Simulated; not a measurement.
**YF₃ (Pnma) under several functionals**

Plane-wave DFT with scalar-relativistic PAW potentials. The same structure was relaxed (cell and atoms, symmetry kept) in separate runs at each level. No spin polarisation.

```csv
level,cutoff (eV),k mesh,V (Å³/atom),a (Å),b (Å),c (Å),gap (eV)
r2SCAN,500,4×4×6,11.970,6.377,6.863,4.376,8.67
PBE+D3(BJ),420,4×4×6,12.377,6.260,6.904,4.582,7.75
PBE,420,4×4×6,12.935,6.189,6.926,4.828,7.62
```

**Question.** Where does PBEsol (420 eV, k mesh 4×4×6) fall?

**Answer.** V (Å³/atom) 11.830, a (Å) 6.325, b (Å) 6.840, c (Å) 4.375, gap (eV) 7.89. Its volume is the smallest of the set. The usual order of volumes, PBEsol < PBE, holds here (11.830, 12.935 Å³/atom). As a rule PBEsol, built on the gradient expansion of slowly varying densities, lies between LDA and PBE; PBE's stronger gradient term for exchange weakens bonds. Adding D3 to PBE changes the volume by -4.3 %; the term is attractive, so it pulls cells in. In ionic crystals its C6 for cations, set by coordination number and not by charge, is often too large, so it can pull in too far. r2SCAN lies 7.5 % under PBE in volume. Each gap belongs to its own cell, so it mixes the functional's effect with that of the volume; gaps are the least found on the k mesh or on a band path.

Cost: 4 runs of about 30 core-minutes in all, on Arm Neoverse V1, Oxide Virtual Turin-like Processor (Zen 5) (shared hosts).